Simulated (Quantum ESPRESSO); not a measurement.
# NiPt (P4/mmm) in Quantum ESPRESSO: equation of state

Aim: energy against volume of NiPt in PBEsol, for its equilibrium volume and stiffness.

Program: Quantum ESPRESSO 7.5. These are calculated values, not measurements. Logs are shortened: lines on timing, memory, paths and dates and some standing lists are left out, and cuts for length are marked.

## 1. The structure

Symmetry: P4/mmm, No. 123, tetragonal system. The conventional cell has a = 2.710 Å, b = 2.710 Å, c = 3.578 Å, α = 90.00°, β = 90.00°, γ = 90.00°. Around Pt (site symmetry 4/mmm) lie 8 Ni at 2.62 Å and 4 Pt at 2.71 Å. Ni (site symmetry 4/mmm) has 8 Pt at 2.62 Å and 4 Ni at 2.71 Å as nearest neighbours.

The cell comes from a database or a generator and needn't be the stable form of this composition.

## 2. Single point, PBEsol, collinear spin, ferromagnetic start, 12.35 Å³/atom

pw.in reads:

```
&CONTROL
  calculation = 'scf'
  prefix = 'pwscf'
  outdir = './tmp'
  pseudo_dir = './pseudo'
  tprnfor = .true.
  tstress = .true.
  disk_io = 'nowf'
/
&SYSTEM
  ibrav = 0
  nat = 2
  ntyp = 2
  ecutwfc = 45
  ecutrho = 360
  nbnd = 28
  occupations = 'smearing'
  smearing = 'fd'
  degauss = 0.00367493
  nspin = 2
  starting_magnetization(1) = 0
  starting_magnetization(2) = 0.0556
/
&ELECTRONS
  conv_thr = 4d-10
  electron_maxstep = 120
  mixing_beta = 0.3
/
ATOMIC_SPECIES
Pt   195.0840 pt_pbesol_v1.4.uspp.F.UPF
Ni    58.6934 ni_pbesol_v1.4.uspp.F.UPF
CELL_PARAMETERS angstrom
   2.6546193778    0.0000000000    0.0000000000
   0.0000000000    2.6546193778    0.0000000000
   0.0000000000    0.0000000000    3.5052725645
ATOMIC_POSITIONS crystal
Pt     0.0000000000    0.0000000000    0.0000000000
Ni     0.5000000000    0.5000000000    0.5000000000
K_POINTS automatic
10 10 8 0 0 0
```

Potentials or basis: GBRV 1.5 PBEsol.

Command:

```bash
> OMP_NUM_THREADS=1 mpirun -n 2 pw.x -nk 2 -in pw.in > pw.out
```

pw.out:

```text
This program is part of the open-source Quantum ESPRESSO suite
     for quantum simulation of materials; please cite
[... 6 lines left out ...]
     using ibrav=0 with symmetry is DISCOURAGED, use correct ibrav instead

     K-points division:     npool     =       2
     Subspace diagonalization in iterative solution of the eigenvalue problem:
     a serial algorithm will be used

     G-vector sticks info
     --------------------
     sticks:   dense  smooth     PW     G-vecs:    dense   smooth      PW
     Sum         725     357    121                19205     6809    1281

     Using Slab Decomposition

     bravais-lattice index     =            0
     lattice parameter (alat)  =       5.0165  a.u.
     unit-cell volume          =     166.6951 (a.u.)^3
     number of atoms/cell      =            2
     number of atomic types    =            2
     number of electrons       =        34.00
     number of Kohn-Sham states=           28
     kinetic-energy cutoff     =      45.0000  Ry
     charge density cutoff     =     360.0000  Ry
     scf convergence threshold =      4.0E-10
     mixing beta               =       0.3000
     number of iterations used =            8  plain     mixing
     Exchange-correlation= SLA  PW   PSX  PSC
                           (   1   4  10   8   0   0   0)

     celldm(1)=   5.016504  celldm(2)=   0.000000  celldm(3)=   0.000000
     celldm(4)=   0.000000  celldm(5)=   0.000000  celldm(6)=   0.000000

     crystal axes: (cart. coord. in units of alat)
               a(1) = (   1.000000   0.000000   0.000000 )
               a(2) = (   0.000000   1.000000   0.000000 )
               a(3) = (   0.000000   0.000000   1.320443 )

     reciprocal axes: (cart. coord. in units 2 pi/alat)
               b(1) = (  1.000000  0.000000  0.000000 )
               b(2) = (  0.000000  1.000000  0.000000 )
               b(3) = (  0.000000  0.000000  0.757322 )

     PseudoPot. # 1 for Pt read from file:
     pt_pbesol_v1.4.uspp.F.UPF
     Pseudo is Ultrasoft + core correction, Zval = 16.0
     Generated by new atomic code, or converted to UPF format
     Using radial grid of  985 points,  6 beta functions with:
                l(1) =   0
                l(2) =   0
                l(3) =   1
                l(4) =   1
                l(5) =   2
                l(6) =   2
     Q(r) pseudized with  8 coefficients,  rinner =    1.300   1.300   1.300
                                                       1.300   1.300

     PseudoPot. # 2 for Ni read from file:
     ni_pbesol_v1.4.uspp.F.UPF
     Pseudo is Ultrasoft + core correction, Zval = 18.0
     Generated by new atomic code, or converted to UPF format
     Using radial grid of  865 points,  6 beta functions with:
                l(1) =   0
                l(2) =   0
                l(3) =   1
                l(4) =   1
                l(5) =   2
                l(6) =   2
     Q(r) pseudized with 10 coefficients,  rinner =    0.980   0.980   0.980
                                                       0.980   0.980

     atomic species   valence    mass     pseudopotential
     Pt               16.00   195.08400     Pt( 1.00)
     Ni               18.00    58.69340     Ni( 1.00)

     Starting magnetic structure
     atomic species   magnetization
     Pt              0.000
     Ni              0.056

     16 Sym. Ops., with inversion, found

   Cartesian axes

     site n.     atom                  positions (alat units)
         1        Pt     tau(   1) = (   0.0000000   0.0000000   0.0000000  )
         2        Ni     tau(   2) = (   0.5000000   0.5000000   0.6602213  )

     number of k points=   105  Fermi-Dirac smearing, width (Ry)=  0.0037

     Number of k-points >= 100: set verbosity='high' to print them.

     Dense  grid:    19205 G-vectors     FFT dimensions: (  32,  32,  45)

     Smooth grid:     6809 G-vectors     FFT dimensions: (  24,  24,  30)

     Check: negative core charge=   -0.000004
     Generating pointlists ...
     new r_m :   0.3991 (alat units)  2.0019 (a.u.) for type    1
     new r_m :   0.3991 (alat units)  2.0019 (a.u.) for type    2

     Initial potential from superposition of free atoms

     starting charge      31.5000, renormalised to      34.0000

     negative rho (up, down):  1.005E-01 1.005E-01
     Starting wfcs are   25 randomized atomic wfcs +    3 random wfcs

     Self-consistent Calculation

     iteration #  1     ecut=    45.00 Ry     beta= 0.30
     Davidson diagonalization with overlap
     ethr =  1.00E-02,  avg # of iterations =  5.2

     negative rho (up, down):  9.538E-02 9.528E-02

     total energy              =    -547.44440981 Ry
     estimated scf accuracy    <      23.03291501 Ry

     total magnetization       =     0.46 Bohr mag/cell
     absolute magnetization    =     0.50 Bohr mag/cell

     iteration #  2     ecut=    45.00 Ry     beta= 0.30
     Davidson diagonalization with overlap
     ethr =  1.00E-02,  avg # of iterations =  3.0

     negative rho (up, down):  9.179E-02 9.172E-02

     total energy              =    -552.55093889 Ry
     estimated scf accuracy    <      15.64306554 Ry

     total magnetization       =     0.03 Bohr mag/cell
     absolute magnetization    =     0.05 Bohr mag/cell

     iteration #  3     ecut=    45.00 Ry     beta= 0.30
     Davidson diagonalization with overlap
     ethr =  1.00E-02,  avg # of iterations =  2.0

     negative rho (up, down):  9.011E-02 8.959E-02

     total energy              =    -553.36707250 Ry
     estimated scf accuracy    <       0.97109942 Ry

     total magnetization       =     0.35 Bohr mag/cell
     absolute magnetization    =     0.39 Bohr mag/cell

     iteration #  4     ecut=    45.00 Ry     beta= 0.30
     Davidson diagonalization with overlap
     ethr =  2.86E-03,  avg # of iterations =  1.5

     negative rho (up, down):  9.012E-02 8.961E-02

     total energy              =    -553.43582459 Ry
     estimated scf accuracy    <       2.08937298 Ry
[... 70 lines left out ...]
     total energy              =    -553.65182332 Ry
     estimated scf accuracy    <       0.00560532 Ry

     total magnetization       =     0.83 Bohr mag/cell
     absolute magnetization    =     0.87 Bohr mag/cell

     iteration # 11     ecut=    45.00 Ry     beta= 0.30
     Davidson diagonalization with overlap
     ethr =  1.65E-05,  avg # of iterations =  1.0

     negative rho (up, down):  8.955E-02 8.781E-02

     total energy              =    -553.65165471 Ry
     estimated scf accuracy    <       0.00285426 Ry

     total magnetization       =     0.78 Bohr mag/cell
     absolute magnetization    =     0.83 Bohr mag/cell

     iteration # 12     ecut=    45.00 Ry     beta= 0.30
     Davidson diagonalization with overlap
     ethr =  8.39E-06,  avg # of iterations =  1.5

     negative rho (up, down):  8.972E-02 8.758E-02

     total energy              =    -553.65183432 Ry
     estimated scf accuracy    <       0.00038155 Ry

     total magnetization       =     0.79 Bohr mag/cell
     absolute magnetization    =     0.84 Bohr mag/cell

     iteration # 13     ecut=    45.00 Ry     beta= 0.30
     Davidson diagonalization with overlap
     c_bands:  1 eigenvalues not converged
     ethr =  1.12E-06,  avg # of iterations =  2.6

     negative rho (up, down):  9.056E-02 8.683E-02

     total energy              =    -553.64997049 Ry
     estimated scf accuracy    <       0.00081641 Ry

     total magnetization       =     0.88 Bohr mag/cell
     absolute magnetization    =     0.94 Bohr mag/cell

     iteration # 14     ecut=    45.00 Ry     beta= 0.30
     Davidson diagonalization with overlap
     ethr =  1.12E-06,  avg # of iterations =  2.2

     negative rho (up, down):  9.015E-02 8.716E-02

     total energy              =    -553.65176868 Ry
     estimated scf accuracy    <       0.00061269 Ry

     total magnetization       =     1.12 Bohr mag/cell
     absolute magnetization    =     1.22 Bohr mag/cell

     iteration # 15     ecut=    45.00 Ry     beta= 0.30
     Davidson diagonalization with overlap
     ethr =  1.12E-06,  avg # of iterations =  1.6

     negative rho (up, down):  9.016E-02 8.714E-02

     total energy              =    -553.65212013 Ry
     estimated scf accuracy    <       0.00005188 Ry

     total magnetization       =     1.03 Bohr mag/cell
     absolute magnetization    =     1.10 Bohr mag/cell

     iteration # 16     ecut=    45.00 Ry     beta= 0.30
     Davidson diagonalization with overlap
     ethr =  1.53E-07,  avg # of iterations =  1.0

     negative rho (up, down):  9.013E-02 8.715E-02

     total energy              =    -553.65211698 Ry
     estimated scf accuracy    <       0.00002853 Ry

     total magnetization       =     1.03 Bohr mag/cell
     absolute magnetization    =     1.11 Bohr mag/cell
[... 25 lines left out ...]
     iteration # 19     ecut=    45.00 Ry     beta= 0.30
     Davidson diagonalization with overlap
     ethr =  9.25E-10,  avg # of iterations =  2.0

     negative rho (up, down):  9.014E-02 8.712E-02

     total energy              =    -553.65212090 Ry
     estimated scf accuracy    <       0.00000005 Ry

     total magnetization       =     1.04 Bohr mag/cell
     absolute magnetization    =     1.12 Bohr mag/cell

     iteration # 20     ecut=    45.00 Ry     beta= 0.30
     Davidson diagonalization with overlap
     ethr =  1.50E-10,  avg # of iterations =  1.0

     negative rho (up, down):  9.014E-02 8.712E-02

     total energy              =    -553.65212091 Ry
     estimated scf accuracy    <          6.4E-09 Ry

     total magnetization       =     1.04 Bohr mag/cell
     absolute magnetization    =     1.12 Bohr mag/cell

     iteration # 21     ecut=    45.00 Ry     beta= 0.30
     Davidson diagonalization with overlap
     ethr =  1.88E-11,  avg # of iterations =  1.4

     negative rho (up, down):  9.014E-02 8.712E-02

     Magnetic moment per site  (integrated on atomic sphere of radius R)
     atom   1 (R=0.399)  charge= 13.4457  magn=  0.3463
     atom   2 (R=0.399)  charge= 16.9130  magn=  0.7223

     End of self-consistent calculation

     Number of k-points >= 100: set verbosity='high' to print the bands.

     the Fermi energy is    21.7749 ev

!    total energy              =    -553.65212091 Ry
     estimated scf accuracy    <          2.8E-10 Ry
     smearing contrib. (-TS)   =      -0.00179690 Ry
     internal energy E=F+TS    =    -553.65032400 Ry

     The total energy is F=E-TS. E is the sum of the following terms:
     one-electron contribution =    -213.91385953 Ry
     hartree contribution      =     135.09888962 Ry
     xc contribution           =     -91.98759718 Ry
     ewald contribution        =    -382.84775691 Ry

     total magnetization       =     1.04 Bohr mag/cell
     absolute magnetization    =     1.12 Bohr mag/cell

     convergence has been achieved in  21 iterations

     negative rho (up, down):  9.014E-02 8.712E-02

     Forces acting on atoms (cartesian axes, Ry/au):

     atom    1 type  1   force =     0.00000000    0.00000000    0.00000000
     atom    2 type  2   force =     0.00000000    0.00000000    0.00000000

     Total force =     0.000000     Total SCF correction =     0.000000

     Computing stress (Cartesian axis) and pressure

     negative rho (up, down):  9.014E-02 8.712E-02
          total   stress  (Ry/bohr**3)                   (kbar)     P=      103.96
   0.00071979   0.00000000   0.00000000          105.88        0.00        0.00
   0.00000000   0.00071979   0.00000000            0.00      105.88        0.00
   0.00000000   0.00000000   0.00068057            0.00        0.00      100.12

=------------------------------------------------------------------------------=
   JOB DONE.
=------------------------------------------------------------------------------=
```

Run time: 64 s. Hardware: 2 MPI ranks of Arm Neoverse V2, shared host; peak memory 0.24 GiB.

Results:

* Free energy: -7532.8209 eV
* Pressure: 10.4 GPa
* Band gap on the k mesh: none (metal or under the smearing width)
* Net moment: 1.04 μB per cell
* Absolute moment: 1.12 μB per cell
* Site moments: Pt +0.35; Ni +0.72 μB
* Valence electrons inside the program's atomic spheres: Pt 13.45; Ni 16.91

## 3. Single point, PBEsol, collinear spin, ferromagnetic start, 12.61 Å³/atom

pw.in: that of step 2 with these lines changed.

```diff
@@ -32,5 +32,5 @@
 CELL_PARAMETERS angstrom
-   2.6546193778    0.0000000000    0.0000000000
-   0.0000000000    2.6546193778    0.0000000000
-   0.0000000000    0.0000000000    3.5052725645
+   2.6733144964    0.0000000000    0.0000000000
+   0.0000000000    2.6733144964    0.0000000000
+   0.0000000000    0.0000000000    3.5299583959
 ATOMIC_POSITIONS crystal
```

Potentials or basis: GBRV 1.5 PBEsol.

Command:

```bash
> OMP_NUM_THREADS=1 mpirun -n 2 pw.x -nk 2 -in pw.in > pw.out
```

Run time: 76 s. Hardware: 2 MPI ranks of Arm Neoverse V2, shared host; peak memory 0.24 GiB.

Results (log left out):

```yaml
Free_energy: -7532.8463 eV
Pressure: 4.3 GPa
Band_gap_on_the_k_mesh: none (metal or under the smearing width)
Net_moment: 1.08 μB per cell
Absolute_moment: 1.17 μB per cell
Site_moments: Pt +0.36; Ni +0.75 μB
Valence_electrons_inside_the_program's_atomic_spheres: Pt 13.49; Ni 16.92
```

## 4. Single point, PBEsol, collinear spin, ferromagnetic start, 12.88 Å³/atom

pw.in: that of step 3 with these lines changed.

```diff
@@ -32,5 +32,5 @@
 CELL_PARAMETERS angstrom
-   2.6733144964    0.0000000000    0.0000000000
-   0.0000000000    2.6733144964    0.0000000000
-   0.0000000000    0.0000000000    3.5299583959
+   2.6917517307    0.0000000000    0.0000000000
+   0.0000000000    2.6917517307    0.0000000000
+   0.0000000000    0.0000000000    3.5543037059
 ATOMIC_POSITIONS crystal
```

Command:

```bash
> OMP_NUM_THREADS=1 mpirun -n 2 pw.x -nk 2 -in pw.in > pw.out
```

Wall time 63 s (2 MPI ranks of Arm Neoverse V2, shared host); peak memory 0.24 GiB.

The run converged. Its results:

| Item | Value |
| --- | --- |
| Free energy | -7532.8528 eV |
| Pressure | -1.1 GPa |
| Band gap on the k mesh | none (metal or under the smearing width) |
| Net moment | 1.11 μB per cell |
| Absolute moment | 1.20 μB per cell |
| Site moments | Pt +0.36; Ni +0.78 μB |
| Valence electrons inside the program's atomic spheres | Pt 13.53; Ni 16.93 |

## 5. Single point, PBEsol, collinear spin, ferromagnetic start, 13.14 Å³/atom

pw.in: that of step 4 with these lines changed.

```diff
@@ -32,5 +32,5 @@
 CELL_PARAMETERS angstrom
-   2.6917517307    0.0000000000    0.0000000000
-   0.0000000000    2.6917517307    0.0000000000
-   0.0000000000    0.0000000000    3.5543037059
+   2.7099397941    0.0000000000    0.0000000000
+   0.0000000000    2.7099397941    0.0000000000
+   0.0000000000    0.0000000000    3.5783200000
 ATOMIC_POSITIONS crystal
```

Command:

```bash
> OMP_NUM_THREADS=1 mpirun -n 2 pw.x -nk 2 -in pw.in > pw.out
```

Run time: 60 s. Hardware: 2 MPI ranks of Arm Neoverse V2, shared host; peak memory 0.26 GiB.

Results (log left out):

```
Free energy                                           : -7532.8427 eV
Pressure                                              : -5.9 GPa
Band gap on the k mesh                                : none (metal or under the smearing width)
Net moment                                            : 1.13 μB per cell
Absolute moment                                       : 1.22 μB per cell
Site moments                                          : Pt +0.37; Ni +0.80 μB
Valence electrons inside the program's atomic spheres : Pt 13.58; Ni 16.93
```

## 6. Single point, PBEsol, collinear spin, ferromagnetic start, 13.40 Å³/atom

pw.in: that of step 5 with these lines changed.

```diff
@@ -32,5 +32,5 @@
 CELL_PARAMETERS angstrom
-   2.7099397941    0.0000000000    0.0000000000
-   0.0000000000    2.7099397941    0.0000000000
-   0.0000000000    0.0000000000    3.5783200000
+   2.7278869383    0.0000000000    0.0000000000
+   0.0000000000    2.7278869383    0.0000000000
+   0.0000000000    0.0000000000    3.6020181741
 ATOMIC_POSITIONS crystal
```

Potentials or basis: GBRV 1.5 PBEsol.

Command:

```bash
> OMP_NUM_THREADS=1 mpirun -n 2 pw.x -nk 2 -in pw.in > pw.out
```

Run time: 63 s. Hardware: 2 MPI ranks of Arm Neoverse V2, shared host; peak memory 0.26 GiB.

The run converged. Its results:

| Property | Result |
| --- | --- |
| Free energy | -7532.8176 eV |
| Pressure | -10.2 GPa |
| Band gap on the k mesh | none (metal or under the smearing width) |
| Net moment | 1.15 μB per cell |
| Absolute moment | 1.25 μB per cell |
| Site moments | Pt +0.37; Ni +0.82 μB |
| Valence electrons inside the program's atomic spheres | Pt 13.62; Ni 16.94 |

## 7. Single point, PBEsol, collinear spin, ferromagnetic start, 13.66 Å³/atom

pw.in: that of step 6 with these lines changed.

```diff
@@ -32,5 +32,5 @@
 CELL_PARAMETERS angstrom
-   2.7278869383    0.0000000000    0.0000000000
-   0.0000000000    2.7278869383    0.0000000000
-   0.0000000000    0.0000000000    3.6020181741
+   2.7456009862    0.0000000000    0.0000000000
+   0.0000000000    2.7456009862    0.0000000000
+   0.0000000000    0.0000000000    3.6254085579
 ATOMIC_POSITIONS crystal
```

Command:

```bash
> OMP_NUM_THREADS=1 mpirun -n 2 pw.x -nk 2 -in pw.in > pw.out
```

Wall time 59 s (2 MPI ranks of Arm Neoverse V2, shared host); peak memory 0.26 GiB.

It converged, with:

| Quantity | Value |
| --- | --- |
| Free energy | -7532.7795 eV |
| Pressure | -13.9 GPa |
| Band gap on the k mesh | none (metal or under the smearing width) |
| Net moment | 1.17 μB per cell |
| Absolute moment | 1.27 μB per cell |
| Site moments | Pt +0.37; Ni +0.83 μB |
| Valence electrons inside the program's atomic spheres | Pt 13.66; Ni 16.94 |

## 8. Single point, PBEsol, collinear spin, ferromagnetic start, 13.93 Å³/atom

pw.in: that of step 7 with these lines changed.

```diff
@@ -32,5 +32,5 @@
 CELL_PARAMETERS angstrom
-   2.7456009862    0.0000000000    0.0000000000
-   0.0000000000    2.7456009862    0.0000000000
-   0.0000000000    0.0000000000    3.6254085579
+   2.7630893621    0.0000000000    0.0000000000
+   0.0000000000    2.7630893621    0.0000000000
+   0.0000000000    0.0000000000    3.6485009547
 ATOMIC_POSITIONS crystal
```

Command:

```bash
> OMP_NUM_THREADS=1 mpirun -n 2 pw.x -nk 2 -in pw.in > pw.out
```

Run time: 64 s. Hardware: 2 MPI ranks of Arm Neoverse V2, shared host; peak memory 0.26 GiB.

Results (log left out):

| Quantity | Value |
| --- | --- |
| Free energy | -7532.7299 eV |
| Pressure | -17.1 GPa |
| Band gap on the k mesh | none (metal or under the smearing width) |
| Net moment | 1.19 μB per cell |
| Absolute moment | 1.29 μB per cell |
| Site moments | Pt +0.38; Ni +0.85 μB |
| Valence electrons inside the program's atomic spheres | Pt 13.70; Ni 16.95 |

## 9. Equation of state, PBEsol, collinear spin, ferromagnetic start

Potentials or basis: GBRV 1.5 PBEsol.

No new run: the results of the series are fitted here.

Results:

```
Equilibrium volume                        : 12.84 Å³/atom
Bulk modulus at fixed shape and positions : 253 GPa
Pressure derivative of the bulk modulus   : 5.1
```

Energy against volume, from the lowest point:
| volume (Å³/atom) | energy (meV/atom) |
| --- | --- |
| 12.351 | 15.99 |
| 12.614 | 3.27 |
| 12.876 | 0.00 |
| 13.139 | 5.09 |
| 13.402 | 17.63 |
| 13.665 | 36.66 |
| 13.928 | 61.44 |

Caveat: the cell was scaled at fixed shape and fractional positions, which overstates the stiffness of a crystal with free parameters, most of all of layers and chains. The run has no spin-orbit coupling, so splittings on Pt are missing.
